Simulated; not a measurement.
# LaSiRu: how the settings move a single-point run

Question: which choices in the input matter for LaSiRu?

Method: reference: DFT, PBE, PAW with the program's default frozen-core files, scalar-relativistic.

## 1. Starting point

It takes space group P4/nmm (No. 129, tetragonal). Conventional cell: a = 4.211 Å, b = 4.211 Å, c = 7.078 Å, α = 90.00°, β = 90.00°, γ = 90.00°. La (site symmetry 4mm) is surrounded by 4 Ru at 3.10 Å and 6 Si at 3.15 to 3.57 Å. Around Si (site symmetry 4mm) lie 4 Ru at 2.44 Å and 6 La at 3.15 to 3.57 Å. Around Ru (site symmetry -4m2) lie 4 Si at 2.44 Å.

As a file:

```
CELL_PARAMETERS angstrom
4.21100 0.00000 0.00000
0.00000 4.21100 0.00000
0.00000 0.00000 7.07800
ATOMIC_POSITIONS crystal
La 0.50000 0.00000 0.67900
La 0.00000 0.50000 0.32100
Si 0.50000 0.00000 0.17500
Si 0.00000 0.50000 0.82500
Ru 0.00000 0.00000 0.00000
Ru 0.50000 0.50000 0.00000
```

## 2. The reference run

The input, input.yaml:

```yaml
crystal:
  lattice:
    - [4.211, 0.0, 0.0]
    - [0.0, 4.211, 0.0]
    - [0.0, 0.0, 7.078]
  atoms:
    - { symbol: La, position: [0.5, 0.0, 0.679] }
    - { symbol: La, position: [0.0, 0.5, 0.321] }
    - { symbol: Si, position: [0.5, 0.0, 0.175] }
    - { symbol: Si, position: [0.0, 0.5, 0.825] }
    - { symbol: Ru, position: [0.0, 0.0, 0.0] }
    - { symbol: Ru, position: [0.5, 0.5, 0.0] }
kpoints:
  mp_grid: { grid: [8, 8, 5] }
  band_path:
    path:
      - [0.0, 0.0, 0.0]
      - [0.0, 0.5, 0.0]
      - [0.5, 0.5, 0.0]
      - [0.0, 0.0, 0.0]
      - [0.0, 0.0, 0.5]
      - [0.0, 0.5, 0.5]
      - [0.5, 0.5, 0.5]
      - [0.0, 0.0, 0.5]
      - [0.0, 0.5, 0.0]
    npoints: 8
scf:
  occupations: { method: fermi_dirac, width: 0.08 }
hamiltonian:
  xc: pbe
  pseudopotentials: { kind: paw }
output:
  forces: true
  stress: true
  eigenvalues: true
  efg: { contact_densities: true }
  populations: true
  bader: true
  dos: { projected: true, de: 0.2, e_range: [-14, 8] }
  write_density: true
  write_potential: true
  elf: true
  volumetric_format: npy
```

Command:

```console
> dft run input.yaml --threads 2 --pin off --max-ram 6144MiB --backend cpu --events-out ev --progress --plain --runs-dir out
```

## 3. Changing settings: ecutwfc 51.4 Ry

Edit input.yaml of step 2 so:

```diff
@@ -37,7 +37,3 @@
   populations: true
-  bader: true
-  dos: { projected: true, de: 0.2, e_range: [-14, 8] }
-  write_density: true
-  write_potential: true
-  elf: true
-  volumetric_format: npy
+basis:
+  ecutwfc: "51.4 Ry"
```

## 4. Changing settings: xc rpbe, ecutrho_ratio 12

Edit input.yaml of step 2 so:

```diff
@@ -29,3 +29,3 @@
 hamiltonian:
-  xc: pbe
+  xc: rpbe
   pseudopotentials: { kind: paw }
@@ -37,7 +37,3 @@
   populations: true
-  bader: true
-  dos: { projected: true, de: 0.2, e_range: [-14, 8] }
-  write_density: true
-  write_potential: true
-  elf: true
-  volumetric_format: npy
+basis:
+  ecutrho_ratio: 12
```

What does the calculation give? Wanted: for each run, ending; energy change; pressure; gap; force.

As calculated:

| run | ending | energy change | pressure (GPa) | gap (eV) | force (eV/Å) | cycles | time |
| --- | --- | --- | --- | --- | --- | --- | --- |
| reference | converged | 0 | 1.9 | 0.00 | 0.40 | 7 | 54 s |
| 1: ecutwfc 51.4 Ry | converged | -1.3 meV/atom | 1.9 | 0.00 | 0.40 | 7 | 38 s |
| 2: xc rpbe, ecutrho_ratio 12 | converged | not comparable | 4.2 | 0.00 | 0.31 | 7 | 22 s |

Times don't compare one to one where runs were asked for different outputs or read a saved state (see the inputs); cycles may leave out searches for a lower state.

Residual by cycle in the longest SCF loop of each run; runs are numbered as in the table. The quantity is the density residual dr2, in eV.

| cycle | reference | run 1 | run 2 |
| --- | --- | --- | --- |
| 1 | 0.00917 | 0.00921 | 0.0114 |
| 2 | 0.00182 | 0.00178 | 0.00197 |
| 3 | 1.8e-4 | 1.8e-4 | 1.7e-4 |
| 4 | 2.5e-5 | 2.5e-5 | 1.3e-5 |
| 5 | 2.6e-6 | 2.5e-6 | 2.3e-6 |
| 6 | 4.1e-7 | 3.2e-7 | 3.9e-7 |
| 7 | 7.0e-8 | 2.9e-8 | 1.8e-8 |

What this shows: «ecutwfc 51.4 Ry» moves the energy by -1.3 meV/atom. The pressure spans 1.9 to 4.2 GPa over the reference and the converged variants. The reference leaves spin out although Ru can carry a moment, so its state need not be the lowest.

Cost: 3 timed runs behind this (inputs of 6 atoms) took 22 to 54 s of wall time each, on 2 threads (processor not recorded). The program was a development build.
